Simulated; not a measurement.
MnCrAs:

```
CELL_PARAMETERS angstrom
3.57799 0.00000 0.00000
0.00000 3.57799 0.00000
0.00000 0.00000 6.12627
ATOMIC_POSITIONS crystal
As 0.50000 0.00000 0.72806
As 0.00000 0.50000 0.27194
Mn 0.50000 0.50000 0.00000
Mn 0.00000 0.00000 0.00000
Cr 0.50000 0.00000 0.33471
Cr 0.00000 0.50000 0.66529
```

The cell comes from a database or a generator and needn't be the stable form of this composition.

| Item | Value |
| --- | --- |
| Program | unnamed code |
| Task | relaxation of cell and atoms |
| Functional | PBEsol |
| Potentials or basis | built-in PAW |
| Cutoff | 420 eV (not typed: the program's choice for these potentials) |
| k mesh | 8 × 8 × 5 |
| Occupations | fermi-dirac, width 0.05 eV |
| Spin | collinear spin, ferromagnetic start |
| Starting moments | [0.0, 0.0, 4.0, 4.0, 3.0, 3.0] μB |

At the start: volume 13.07 Å³/atom.

Task: Where does the relaxation end?

Result: It ends after 5 steps and the volume is 12.72 Å³/atom (-2.7 %); space group P4/nmm (No. 129, to 0.05 Å); moment 0.15 μB per cell.

Step by step:
```tsv
step	energy change (eV)	largest force (eV/Å)	volume (Å³)
1	0.0000	0.1341	78.43
2	-0.0321	0.0546	76.85
3	-0.0346	0.0058	76.29
4	-0.0346	0.0022	76.32
5	-0.0340	0.0022	76.32
```

Final structure:
```
As Mn Cr
1.0
     3.53957    0.00000    0.00000
     0.00000    3.53957    0.00000
     0.00000    0.00000    6.09179
As Mn Cr
2 2 2
Direct
  0.50000 0.00000 0.72514
  0.00000 0.50000 0.27486
  0.50000 0.50000 0.00000
  0.00000 0.00000 0.00000
  0.50000 0.00000 0.33193
  0.00000 0.50000 0.66807
```

Caveat: the plane-wave basis is chosen anew once the cell has moved, so the energies of steps on either side of that aren't comparable; the PAW data sets come from PBE, with cores solved anew for the run's functional, which leaves a small shift of forces and pressure; the starting moments weren't kept.

Timing: the PBEsol cell relaxation behind this (6 atoms in its input) took 94 s of wall time on 2 threads of AMD EPYC 7R43 (Zen 3), with a peak memory of 0.84 GiB. The command was `dft run input.yaml --threads 2 --pin off --max-ram 5632MiB --backend cpu --events-out ev --progress --plain --runs-dir out`. The host was shared, so the time is rough. The program was a development build.
